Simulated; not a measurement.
Runs of the program on YMnO3. Symmetry: P6_3/mmc, No. 194, hexagonal system. The conventional cell has a = 3.630 Å, b = 3.630 Å, c = 11.354 Å, α = 90.00°, β = 90.00°, γ = 120.00°. Y (site symmetry -3m) has 6 O at 2.32 Å as nearest neighbours. Mn (site symmetry -6m2) is surrounded by 5 O at 1.85 to 2.10 Å. O (site symmetry 3m) has 1 Mn at 1.85 Å as nearest neighbours. O (site symmetry -6m2) has 3 Mn at 2.10 Å as nearest neighbours. Measurements of this composition are mostly on another form, of space group No. 185.

```csv
spin,gap on the mesh (eV),pressure (GPa),moment (μB),largest force (eV/Å)
"collinear, ferrimagnetic start",none,-7.8,0.00,0.67
"collinear, ferromagnetic start",none,-7.8,(a),0.67
"collinear, antiferromagnetic start",none,-7.8,0.00,0.67
off,none,-14.4,-,0.56
```

Alike in all rows: task single point; level PBEsol; potentials or basis built-in PAW; cell as given; k mesh 8 × 8 × 3; cutoff (eV) 420; smearing fermi-dirac 0.05 eV.

**Question.** Estimate the missing entries.

**Answer.** (a) 8.00.

Caveats: semilocal functionals often make such compounds metallic where correlation or magnetic order opens a gap, which also shifts bond lengths; the PAW data sets come from PBE, with cores solved anew for the run's functional, which leaves a small shift of forces and pressure.

A k mesh can miss the band edges, and the runs leave out spin-orbit coupling on Y.

A gap of «none» marks a metal or a gap under the smearing width.

Timing: 4 timed runs behind this (PBEsol single point; inputs of 10 atoms) took 3.4 to 13 s of wall time each, on 4 threads of Arm Neoverse V2. Launch command: `dft run input.yaml --threads 4 --pin off --max-ram 11264MiB --backend cpu --events-out ev --progress --plain --runs-dir out`. The hosts were shared, and the program was a development build.
